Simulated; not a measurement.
## Levels of theory for SrAlGeH (P3m1)

All numbers come from an electronic-structure code. The values are computed, non-magnetic, and not measurements.

The cell is SrAlGeH (P3m1) from a database structure; cell and atoms were relaxed with r2SCAN. It is trigonal, P3m1 (No. 156); conventional cell a = 4.241 Å, c = 4.983 Å, 19.41 Å³ an atom. Sr has 3 H at 2.51 Å and 6 Ge at 3.29–3.71 Å; Al has 1 H at 1.73 Å and 3 Ge at 2.50 Å; Ge has 3 Al at 2.50 Å and 6 Sr at 3.29–3.71 Å; H has 1 Al at 1.73 Å and 3 Sr at 2.51 Å.

Band edges at fixed r2SCAN geometry:
```json
{"level": "LDA", "k mesh": "12×12×6", "gap (eV)": "0.59", "kind": "indirect", "edges": "(-0.026, 0.005, 0.497) → (0, 0.453, 0.161)", "least direct gap (eV)": "1.30", "rough cost": "17 core-seconds"}
{"level": "PBE+SOC", "k mesh": "12×12×6", "gap (eV)": "0.65", "kind": "indirect", "edges": "(-0.026, 0.005, 0.497) → (0, 0.453, 0.161)", "least direct gap (eV)": "1.32", "rough cost": "80 core-seconds"}
{"level": "r2SCAN", "k mesh": "12×12×6", "gap (eV)": "1.01", "kind": "indirect", "edges": "(-0.026, 0.005, 0.497) → (0, 0.453, 0.161)", "least direct gap (eV)": "1.57", "rough cost": "40 core-seconds"}
{"level": "HSE06", "k mesh": "6×6×4", "gap (eV)": "1.21", "kind": "indirect", "edges": "(-0.026, 0.005, 0.497) → (0, 0.453, 0.161)", "least direct gap (eV)": "1.77", "rough cost": "2.8 core-minutes"}
{"level": "PBE0", "k mesh": "6×6×4", "gap (eV)": "1.81", "kind": "indirect", "edges": "(-0.026, 0.005, 0.497) → (0, 0.453, 0.161)", "least direct gap (eV)": "2.39", "rough cost": "2.8 core-minutes"}
```
PBE+SOC: smearing of 0.02 eV; the others have fixed occupations.
Wave cutoffs: 420 eV, 500 eV (r2SCAN).
Points off the special ones are mesh points or PBE's searched band edges, reused at the other levels. PBE's own run along the path (0.74 eV) came before the search for the edges and missed one, so it isn't listed.
Costs come from shared machines and give only the order. The runs had 2 threads of Arm Neoverse V2, on a shared host.

HSE06 gives an indirect gap of 1.21 eV, from k = (-0.026, 0.005, 0.497) to k = (0, 0.453, 0.161); the least direct gap is 1.77 eV at M.

Among these functionals the gap stays indirect.

r2SCAN (ground state on 6×6×4): The electronic dielectric tensor ε∞ is 12.27 along x and y, 9.57 along z. Born charges, averaged over directions: Sr +2.25, Al +1.82, Ge -2.59, H -1.48 e. PBE (ground state on 6×6×4): The clamped-ion dielectric constant comes out as 14.53 along x and y, 11.33 along z. Born charges, averaged over directions: Sr +2.24, Al +1.82, Ge -2.55, H -1.51 e.

Only the levels marked +SOC include spin-orbit coupling.

Coordinates of k points refer to the reciprocal vectors of the primitive cell of the runs.

The meshes of the hybrids are coarse, so their gaps aren't converged to the digits shown.
